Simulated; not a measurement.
## Is this Ba₂HfO₄ structure a true minimum?

It was relaxed at this level from a Materials Project cell.

Method: DFT PBE, scalar-relativistic, plane waves, PAW. Plane waves to 420 eV, a k mesh through Γ of 8×8×8 on the computed 7-atom cell and Gaussian smearing (0.02 eV); no spin polarisation.

The cell below (7 atoms, space group I4/mmm (No. 139)) is relaxed within its symmetry.

```cif
data_structure
_symmetry_space_group_name_H-M 'P 1'
_symmetry_Int_Tables_number 1
_cell_length_a 7.3872
_cell_length_b 7.3872
_cell_length_c 7.3872
_cell_angle_alpha 146.990
_cell_angle_beta 146.990
_cell_angle_gamma 47.378
_cell_volume 119.18
loop_
_atom_site_label
_atom_site_type_symbol
_atom_site_fract_x
_atom_site_fract_y
_atom_site_fract_z
_atom_site_occupancy
Ba1 Ba 0.35243 0.35243 0.00000 1
Ba2 Ba 0.64757 0.64757 0.00000 1
Hf1 Hf 0.00000 0.00000 0.00000 1
O1 O 0.50000 0.00000 0.50000 1
O2 O 0.00000 0.50000 0.50000 1
O3 O 0.15666 0.15666 0.00000 1
O4 O 0.84334 0.84334 0.00000 1
```

For the test it was strained at random (σ = 1.5 % a component), the atoms were moved at random (σ = 0.10 Å), and all was relaxed again on a coarse 4×4×4 mesh (in the run’s order of axes) with 0.10 eV smearing, with no symmetry imposed.

Spin–orbit coupling, which can matter for Hf, is left out.

Problem. Is the structure stable against such a distortion?

Solution. It returns, within 1 meV/atom of the unmoved cell on that mesh and with the same symmetry when read at 0.1 Å. No instability shows in this cell; modes of other wave vectors, which need another repeat, aren't tested.

Wall-clock times with 7 atoms in the input, where recorded: PBE single point, 3.1 s; PBE cell relaxation (2 runs), 26 to 96 s each. They ran on one thread of Intel Xeon Platinum 8488C (Sapphire Rapids). Launch command: `dft run input.yaml --threads 1 --pin off --max-ram 2560MiB --backend cpu --events-out ev --progress --plain --runs-dir out`. This isn't a like-for-like benchmark. The hosts were shared, so the times are rough. The program was a development build.
